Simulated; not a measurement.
# PdPt: the effect of functional

PdPt:

```xyz
2
Lattice="1.4016 0.8092 4.6204 -1.4016 0.8092 4.6204 0.0000 -1.6184 4.6204" Properties=species:S:1:pos:R:3 pbc="T T T"
Pt    0.0000    0.0000    6.9306
Pd    0.0000    0.0000    0.0000
```

The cell comes from a database or a generator and needn't be the stable form of this composition.

The cell isn't the ideal one: volume scaled by 1.04.

Alike in all runs:

```yaml
Program: an electronic-structure code
Task: single point
Potentials_or_basis: all-electron LAPW, scalar-relativistic
Basis_error_allowed: 0.001 eV/atom
k_mesh: 11 × 11 × 11
Occupations: fermi-dirac, width 0.05 eV
Spin: no spin polarisation
```

```tsv
functional	cutoff	pressure (GPa)
LDA	263 eV (chosen from the basis error)	?
PBEsol	263 eV (chosen from the basis error)	-13.4
r2SCAN	264 eV (chosen from the basis error)	-8.7
```

Problem. What does the run with functional LDA give?

Solution. Pressure -18.5 GPa.

Wall-clock times with 2 atoms in the input: PBEsol single point, 85 s; LDA single point, 1.7 min; r2SCAN single point, 2.2 min. They ran on one thread of Intel Xeon at 2.7 GHz. The times give a sense of scale, and aren't a controlled comparison. The hosts were shared, and the program was a development build.
